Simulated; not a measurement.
Level of theory: DFT PBEsol, scalar-relativistic, plane waves, PAW.

Structure of Cu3Pt:

```xyz
4
Lattice="3.6665 0.0000 0.0000 0.0000 3.6665 0.0000 0.0000 0.0000 3.6665" Properties=species:S:1:pos:R:3 pbc="T T T"
Cu    0.0000    1.8332    1.8332
Cu    1.8332    0.0000    1.8332
Cu    1.8332    1.8332    0.0000
Pt    0.0000    0.0000    0.0000
```

Settings: cutoff 420 eV, Γ-centred mesh 12×12×12 on the computed 4-atom cell, Gaussian smearing of 0.10 eV; no spin polarisation.

Levels along Γ–X–M–Γ–R–X | R–M, in eV from the Fermi level, sorted by energy at each point. Points in fractions of the primitive reciprocal vectors: Γ (0.000 0.000 0.000), X (0.000 0.500 0.000), M (0.500 0.500 0.000), R (0.500 0.500 0.500).
```csv
point,"k (1/Å, with 2π)",band 36,band 37,band 38,band 39,band 40,band 41,band 42
Γ,0.000,-0.03,-0.03,1.82,1.82,1.82,7.40,9.20
-,0.122,-0.22,-0.04,1.50,2.09,2.09,7.58,9.12
-,0.245,-0.57,-0.04,0.74,2.71,2.71,7.88,8.91
-,0.367,-0.80,-0.09,-0.05,3.48,3.48,8.07,8.63
-,0.490,-0.89,-0.73,-0.06,4.34,4.34,8.21,8.34
-,0.612,-1.13,-0.98,-0.07,5.24,5.24,8.10,8.35
-,0.734,-1.16,-1.03,-0.08,6.16,6.16,7.94,8.38
X,0.857,-1.16,-1.05,-0.08,6.80,6.80,7.72,7.72
-,0.979,-1.18,-1.05,-0.16,6.19,6.63,6.94,7.78
-,1.102,-1.22,-1.01,-0.36,5.04,5.42,7.36,7.93
-,1.224,-0.97,-0.87,-0.63,3.85,4.32,7.99,8.18
-,1.347,-0.93,-0.66,-0.65,2.76,3.37,8.49,8.78
-,1.469,-1.21,-0.40,-0.36,1.85,2.60,8.84,9.56
-,1.591,-1.41,-0.15,-0.11,1.20,2.07,9.15,10.10
M,1.714,-1.50,-0.01,-0.01,0.92,1.86,9.28,10.44
-,1.887,-1.38,-0.41,0.07,1.22,2.35,8.89,9.87
-,2.060,-1.14,-0.91,0.31,1.40,3.75,7.61,9.22
-,2.233,-1.07,-0.85,0.68,1.53,5.61,6.12,8.84
-,2.406,-0.87,-0.55,1.09,1.65,4.69,7.64,8.71
-,2.579,-0.64,-0.28,1.46,1.76,3.40,8.36,9.50
-,2.752,-0.30,-0.10,1.72,1.81,2.33,7.80,9.23
Γ,2.925,-0.03,-0.03,1.82,1.82,1.82,7.40,9.20
-,3.137,-0.26,-0.26,1.98,1.98,2.06,8.05,9.44
-,3.349,-0.56,-0.56,2.18,2.18,2.28,9.76,9.76
-,3.562,-0.67,-0.67,2.18,2.18,2.28,8.18,8.55
-,3.773,-0.71,-0.71,1.91,1.91,2.00,6.32,7.24
-,3.986,-0.73,-0.73,1.31,1.31,1.31,5.12,6.31
-,4.197,-0.72,-0.72,0.28,0.44,0.44,4.43,5.83
R,4.410,-0.50,-0.50,-0.50,-0.46,-0.46,3.98,5.68
-,4.583,-0.71,-0.49,-0.24,0.13,0.47,4.33,5.68
-,4.756,-0.77,-0.54,-0.32,1.18,1.60,4.72,5.67
-,4.929,-0.86,-0.72,-0.50,2.35,2.83,4.93,5.71
-,5.102,-1.01,-1.00,-0.64,3.64,4.10,5.18,5.86
-,5.275,-1.15,-1.05,-0.51,5.03,5.33,5.62,6.21
-,5.448,-1.18,-1.05,-0.22,6.29,6.36,6.51,6.83
X,5.621,-1.16,-1.05,-0.08,6.80,6.80,7.72,7.72
R,5.621,-0.50,-0.50,-0.50,-0.46,-0.46,3.98,5.68
-,5.744,-0.50,-0.39,-0.39,-0.23,0.11,4.21,5.76
-,5.866,-0.62,-0.24,-0.24,0.36,0.53,4.89,5.99
-,5.989,-0.80,-0.13,-0.13,0.75,0.90,5.96,6.41
-,6.111,-1.04,-0.06,-0.06,0.86,1.33,7.03,7.30
-,6.233,-1.30,-0.03,-0.03,0.90,1.63,7.83,8.71
-,6.356,-1.44,-0.01,-0.01,0.91,1.81,8.73,9.75
M,6.478,-1.50,-0.01,-0.01,0.92,1.86,9.28,10.44
```

Spin-orbit coupling is left out, which matters for the bands of heavy elements.

Cost: 1 run of about 1 core-minutes, on Arm Neoverse V2 (shared hosts).